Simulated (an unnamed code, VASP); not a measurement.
## MoSe2: VASP beside the unnamed code

INCAR

```
SYSTEM = MoSe2
ALGO = Normal
EDIFF = 1E-6
EDIFFG = -0.02
ENCUT = 600
GGA = PS
IBRION = 2
ISIF = 3
ISMEAR = -1
IVDW = 12
LASPH = .TRUE.
LCHARG = .FALSE.
LREAL = .FALSE.
LWAVE = .FALSE.
NELM = 100
NSW = 40
PREC = Accurate
SIGMA = 0.05
```

Contents of KPOINTS:

```
k-points
0
G
  9 9 2
  0 0 0
```

POSCAR

```
MoSe2
1.0
    3.2880000000      0.0000000000      0.0000000000
   -1.6440000000      2.8474915276      0.0000000000
    0.0000000000      0.0000000000     12.9000000000
Mo Se
2 4
Direct
    0.6666666667      0.3333333333      0.7500000000
    0.3333333333      0.6666666667      0.2500000000
    0.6666666667      0.3333333333      0.3750000000
    0.3333333333      0.6666666667      0.8750000000
    0.6666666667      0.3333333333      0.1250000000
    0.3333333333      0.6666666667      0.6250000000
```

File input.yaml:

```yaml
crystal:
  lattice:
    - [3.288, 0.0, 0.0]
    - [-1.644, 2.8474915276, 0.0]
    - [0.0, 0.0, 12.9]
  atoms:
    - { symbol: Mo, position: [0.6666666667, 0.3333333333, 0.75] }
    - { symbol: Mo, position: [0.3333333333, 0.6666666667, 0.25] }
    - { symbol: Se, position: [0.6666666667, 0.3333333333, 0.375] }
    - { symbol: Se, position: [0.3333333333, 0.6666666667, 0.875] }
    - { symbol: Se, position: [0.6666666667, 0.3333333333, 0.125] }
    - { symbol: Se, position: [0.3333333333, 0.6666666667, 0.625] }
hamiltonian:
  xc: pbesol
  pseudopotentials: { kind: paw }
  dispersion: d3bj
kpoints:
  mp_grid: { grid: [9, 9, 2] }
scf:
  occupations: { method: fermi_dirac, width: 0.05 }
output:
  forces: true
  stress: true
  write_density: true
  write_potential: true
  elf: true
  volumetric_format: npy
relax:
  f_tol: 0.01
  max_steps: 40
  cell: { stress_tol: 0.05 }
```

Alike in both runs: task relaxation of cell and atoms; functional PBEsol; dispersion D3(BJ); k mesh 9 × 9 × 2; occupations fermi-dirac, width 0.05 eV; no spin polarisation.

```csv
,VASP,unnamed code
version,VASP 6.6.1,unnamed code
potentials or method,"VASP PAW PBE potentials, release 64 (Mo_sv, Se)",unnamed-code PAW
plane-wave cutoff (eV),600,420
valence electrons in the cell,52,92
```

```csv
,VASP,unnamed code,unnamed code less VASP
"gap on the k mesh at the Fermi level, each at its own relaxed structure (eV)",0.67,0.67,+0.001
relaxed volume (Å³/atom),18.62,18.57,-0.045
relaxed cell length with the largest relative difference (Å),12.366,12.350,-0.0153
energy change over the relaxation (meV/atom),-34,-33,+0.6
```

The two sets of potentials don't hold the same shells in valence.

Caveats: the PAW data sets were made with another functional, which shifts forces and pressure a little (VASP); an odd mesh through Γ misses points on the zone boundary, where band edges often lie (VASP); odd divisions of the mesh miss points on the zone boundary, where band edges often lie, so the gap on the mesh can be too wide (unnamed code); the plane-wave basis is chosen anew once the cell has moved, so the energies of steps on either side of that aren't comparable (unnamed code); the PAW data sets come from PBE, with cores solved anew for the run's functional, which leaves a small shift of forces and pressure (unnamed code). Expect the measured gap to be larger: semilocal functionals such as PBEsol lack the derivative discontinuity.

Run times:

- unnamed code: 80 s of wall time on 2 threads of an Intel Xeon at 2.5 GHz (Skylake/Cascade Lake), started by `dft run input.yaml --threads 2 --pin off --max-ram 5632MiB --backend cpu --events-out ev --progress --plain --runs-dir out`.

Each time is that of a single run on a shared host, so it is rough. The unnamed code's time covers its whole relaxation, of 7 steps. The unnamed code was a development build.
